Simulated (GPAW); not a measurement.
The system is CoO.

```
CELL_PARAMETERS angstrom
0.00000 2.13150 2.13150
2.13150 0.00000 2.13150
2.13150 2.13150 0.00000
ATOMIC_POSITIONS crystal
Co 0.00000 0.00000 0.00000
O 0.50000 0.50000 0.50000
```

- Program: GPAW 26.7.0
- Task: relaxation of cell and atoms
- Functional: revPBE
- Potentials or basis: the program's PAW data sets (release 1.2.1) made for this functional
- Cutoff: 800 eV
- Basis: pw
- k mesh: 11 × 11 × 11
- Occupations: fermi-dirac, width 0.05 eV
- Spin: collinear spin, ferromagnetic start
- Starting moments: [2.0, 0.0] μB

At the start: pressure 3.1 GPa; volume 9.68 Å³/atom.

Problem. How do energy, volume and symmetry change on relaxing?

Solution. Over 3 steps the energy falls by 2.1 meV/atom and the volume is 9.86 Å³/atom (+1.8 %); space group Fm-3m (No. 225, to 0.05 Å); moment 2.97 μB per cell.

Step by step:
| step | energy change (eV) | largest force (eV/Å) | pressure (GPa) | volume (Å³) |
| --- | --- | --- | --- | --- |
| 1 | 0.0000 | 0.0000 | 3.11 | 19.37 |
| 2 | -0.0015 | 0.0000 | 2.40 | 19.45 |
| 3 | -0.0042 | 0.0000 | 0.00 | 19.72 |

Final structure:
```
CELL_PARAMETERS angstrom
0.00000 2.14419 2.14419
2.14419 0.00000 2.14419
2.14419 2.14419 0.00000
ATOMIC_POSITIONS crystal
Co 0.00000 0.00000 0.00000
O 0.50000 0.50000 0.50000
```

Caveat: each step starts from the last one's moments, so a moment once lost doesn't come back; the real-space grid changes only in steps as the cell moves; a cell with one magnetic atom can't hold antiferromagnetic order, which such compounds often take.

The revPBE cell relaxation behind this (2 atoms in its input) needed 1.7 min on one thread of Arm Neoverse V1. The host was shared with other jobs, which can slow a run.
